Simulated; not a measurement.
**How far is PAW off for SnS₂?**

```
CELL_PARAMETERS angstrom
3.59830 -0.05397 -0.05397
-1.84589 3.14321 -0.01976
-0.08241 -0.08241 5.49400
ATOMIC_POSITIONS crystal
Sn 0.00000 0.00000 0.00000
S 0.66667 0.33333 0.26390
S 0.33333 0.66667 0.73610
```

Atom numbers follow the list: Sn1, S2, S3.

The cell comes from COD entry 7038081, which wasn't checked; take it as a given geometry. The listed cell was then made from it by scaling, straining or moving an atom.

No spin–orbit coupling, which matters for the heavy atoms here.

Methods: DFT, PBEsol, PAW with the program's default frozen-core files, scalar-relativistic; DFT, PBEsol, all-electron PAW with datasets made for the crystal, scalar-relativistic; DFT, PBEsol, all-electron LAPW, scalar-relativistic.

For PAW: a Γ-centred 10×10×6 k mesh, Fermi–Dirac smearing of 0.01 eV, cutoff 420 eV, no spin polarisation; the PAW files were made with PBE, and the program remakes their frozen cores for this functional. The crystal-made all-electron datasets (AE datasets) take a cutoff of 280 eV at this cell. LAPW targets a basis error of 1 meV/atom. The runs share mesh, smearing and spin set-up. Plane-wave (PAW) pressures include the program's estimate of the Pulay term.

Stress and pressure are positive in compression.

The change that made this cell: equal xy, yz and zx engineering shear strains of -3 %.

Spin–orbit coupling is left out, which moves gradients at and beside heavy atoms by some per cent and at worst by a factor of two.

| quantity | PAW | AE datasets | LAPW |
| --- | --- | --- | --- |
| pressure (GPa) | 6.00 | 5.98 | 5.98 |
| stress xx (GPa) | 6.23 | 6.21 | 6.22 |
| stress yy (GPa) | 5.42 | 5.41 | 5.41 |
| stress zz (GPa) | 6.33 | 6.32 | 6.32 |
| stress yz (GPa) | 1.77 | 1.77 | 1.77 |
| stress xz (GPa) | 2.21 | 2.20 | 2.20 |
| stress xy (GPa) | 2.11 | 2.11 | 2.11 |
| force on S2, z (eV/Å) | 0.405 | 0.402 | 0.402 |
| band gap (eV) | 0.960 | 0.965 | 0.965 |
| field gradient Vzz at Sn1 (10²¹ V/m²) | -7.92 | -8.02 | – |

PAW's pressure differs from the LAPW value by about 0.01 GPa or less.

Timing: 3 timed runs behind this (inputs of 3 atoms) took 19 s to 1.9 min of wall time each, on one thread of Arm Neoverse V2. Launch command: `dft run input.yaml --threads 1 --pin off --max-ram 6144MiB --backend cpu --events-out ev --progress --plain --runs-dir out`. The hosts were shared, and the program was a development build.
